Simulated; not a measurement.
Computed with an electronic-structure code, DFT PBE, scalar-relativistic, plane waves, PAW. All cells share a 420 eV cutoff and Γ-centred k meshes spaced at most about 0.3 Å⁻¹ (2π included). No spin polarisation in the final relaxations.

All energies are static (0 K, no zero-point motion).

Two relaxed structures of BAs:

1.

```yaml
crystal:
  lattice:
    - [0.00000, 2.40441, 2.40441]
    - [2.40441, 0.00000, 2.40441]
    - [2.40441, 2.40441, 0.00000]
  atoms:
    - { symbol: B, position: [0.00000, 0.00000, 0.00000] }
    - { symbol: As, position: [0.75000, 0.75000, 0.75000] }
```

2.

```yaml
crystal:
  lattice:
    - [3.38409, 0.00000, 0.00000]
    - [-1.69204, 2.93071, 0.00000]
    - [0.00000, 0.00000, 5.60038]
  atoms:
    - { symbol: B, position: [0.33333, 0.66667, 0.37466] }
    - { symbol: B, position: [0.66667, 0.33333, 0.87466] }
    - { symbol: As, position: [0.33333, 0.66667, 0.00034] }
    - { symbol: As, position: [0.66667, 0.33333, 0.50034] }
```

Question: Which form is favoured at zero pressure, and by what margin per atom?

Answer: Cell 1 is lower, by 9 meV/atom. Cell 1 has the zinc blende type, space group F-43m (No. 216), 13.9 Å³/atom and a gap of 1.20 eV on its mesh; cell 2 has the wurtzite type, space group P6_3mc (No. 186), 13.9 Å³/atom and a gap of 1.15 eV. In cell 1, around B lie 4 As at 2.08 Å; As is surrounded by 4 B at 2.08 Å. In cell 2, B is surrounded by 4 As at 2.08–2.10 Å; around As lie 4 B at 2.08–2.10 Å. Origin: cell 1 is a cell as deposited in COD, relaxed; cell 2 is a Materials Project cell, relaxed.

Kohn–Sham gaps at this level usually fall short of measured ones.

Time and hardware: of two of the runs behind this (PBE cell relaxation; inputs of 2 to 4 atoms), the shorter took 36 s of wall time and the longer 3.1 min, on one thread of Intel Xeon at 2.5 GHz (Skylake/Cascade Lake). Launch command: `dft run input.yaml --threads 1 --pin off --max-ram 2560MiB --backend cpu --events-out ev --progress --plain --runs-dir out`. The hosts were shared, so the times are rough. The program was a development build.
